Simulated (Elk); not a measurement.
# Pb: changing the volume of the cell

```cif
data_structure
_symmetry_space_group_name_H-M 'P 1'
_symmetry_Int_Tables_number 1
_cell_length_a 4.8635
_cell_length_b 4.8635
_cell_length_c 4.8635
_cell_angle_alpha 60.000
_cell_angle_beta 60.000
_cell_angle_gamma 60.000
_cell_volume 81.34
loop_
_atom_site_label
_atom_site_type_symbol
_atom_site_fract_x
_atom_site_fract_y
_atom_site_fract_z
_atom_site_occupancy
Pb1 Pb 0.25000 0.25000 0.25000 1
Pb2 Pb 0.00000 0.00000 0.00000 1
```

This isn't the form of Pb at room conditions, which is fcc.

Kept alike: task band structure; functional PBEsol; k mesh 7 × 7 × 7; occupations fermi-dirac, width 0.05 eV; no spin polarisation. Program: Elk, all-electron APW+lo. The mesh is that of the run's cell of 2 atoms. No spin-orbit coupling.

| volume of cell, f (times the cell shown) | free energy over the lowest row (meV/atom) |
| --- | --- |
| 0.85 | 146.21 |
| 0.9 | 64.45 |
| 0.95 | 17.59 |
| 1 | 0.00 |
| 1.05 | 4.00 |
| 1.1 | 22.51 |

The cell shown is the unstrained one; x, y and z are its Cartesian axes; atoms keep their fractions. For a metal such a mesh leaves the last digits unconverged.

Q: What does the volume of the cell change here?

A: The free energy is lowest at 1, and 146.21 meV an atom higher at 0.85.

Cost: 6 timed runs behind this (PBEsol band structure; inputs of 2 atoms) needed 17 to 20 s of wall time each (median 18 s), on 2 threads of Arm Neoverse V1. Launch command: `OMP_NUM_THREADS=2 elk`. The hosts were shared with other jobs, which can slow a run.
